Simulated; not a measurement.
The calculation used an electronic-structure code, DFT PBE, scalar-relativistic, plane waves, PAW. All cells share a 420 eV cutoff and Γ-centred k meshes spaced at most about 0.3 Å⁻¹ (about 0.25 or finer for metals, 2π included). Spin is collinear.

All energies are static (0 K, no zero-point motion).

Problem. Which of these relaxed structures of MnAs is the lowest in energy?
A.
(parallel moments up to 1.9 μB)
```
CELL_PARAMETERS angstrom
5.54295 0.00000 0.00000
0.00000 3.42515 0.00000
0.00000 0.00000 6.01059
ATOMIC_POSITIONS crystal
Mn 0.99651 0.75000 0.81087
Mn 0.00349 0.25000 0.18913
Mn 0.49651 0.75000 0.68913
Mn 0.50349 0.25000 0.31087
As 0.80428 0.75000 0.41813
As 0.19572 0.25000 0.58187
As 0.30428 0.75000 0.08187
As 0.69572 0.25000 0.91813
```

B.
(parallel moments up to 2.3 μB)
```
CELL_PARAMETERS angstrom
3.32500 0.00000 0.00000
0.00000 3.32500 0.00000
0.00000 0.00000 5.21970
ATOMIC_POSITIONS crystal
Mn 0.50000 0.00000 0.65998
Mn 0.00000 0.50000 0.34002
As 0.00000 0.50000 0.81530
As 0.50000 0.00000 0.18470
```

C.
(parallel moments up to 3.6 μB, with smaller opposite ones on As)
```
CELL_PARAMETERS angstrom
0.00000 2.83645 2.83645
2.83645 0.00000 2.83645
2.83645 2.83645 0.00000
ATOMIC_POSITIONS crystal
Mn 0.00000 0.00000 0.00000
As 0.75000 0.75000 0.75000
```

Solution. A. The next of these, B, lies 146 meV/atom higher. Forms: A MnP type, Pnma; B P4/nmm; C zinc blende type, F-43m. Counting As atoms around Mn (those within 1.25 times the shortest such distance or 1.15 times the sum of covalent radii; a plus sign parts nearer from farther groups): A has Mn 6; B has Mn 5+1; C has Mn 4. Origin: A, reached from a Materials Project cell; B and C, invented.

Another magnetic order may lie lower. Cells relaxed within their symmetry can be saddle points. Some types were kept out of the candidates beforehand, so the set may lack a known form.
